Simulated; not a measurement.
Free-standing chains of the atoms of Ge, named by their start (strip: triangular double chain, ladder: square double chain); atoms and period are relaxed, and energies count from relaxed bulk Ge (Fd-3m, 23.90 Å³/atom, gap on the mesh 0.00 eV).

Computed with DFT PBE, scalar-relativistic, plane waves, PAW.

Settings: cutoff 420 eV, Γ-centred mesh 1×1×27 on the computed 2-atom cell, Gaussian smearing of 0.05 eV; collinear spin from starting moments 0.5 0.5 μB.

Start (strip chain):

```xyz
2
Lattice="11.0000 0.0000 0.0000 0.0000 9.3000 0.0000 0.0000 0.0000 2.3799" Properties=species:S:1:pos:R:3 pbc="T T T"
Ge    4.4897    4.6500    0.0000
Ge    6.5103    4.6500    1.1899
```

Relax it.

The free energy falls by 444 meV/atom.

| Quantity | Value |
| --- | --- |
| excess energy (eV per host atom) | 0.882 |
| period (Å) | 2.672 |
| gap on the mesh (eV) | 0 |
| highest filled level or Fermi level under vacuum (eV) | 4.34 |
| size of the moment (μB per cell) | 0.00 |

Relaxed structure:
```
CELL_PARAMETERS angstrom
11.00000 0.00000 0.00000
0.00000 9.30000 0.00000
0.00000 0.00000 2.67195
ATOMIC_POSITIONS crystal
Ge 0.39834 0.50000 0.00000
Ge 0.60166 0.50000 0.50000
```

Each run keeps its start's symmetry and one magnetic start, so lower states can exist.

It took 63 s on 2 threads of Arm Neoverse V2, on a shared host, peak memory 0.55 GiB.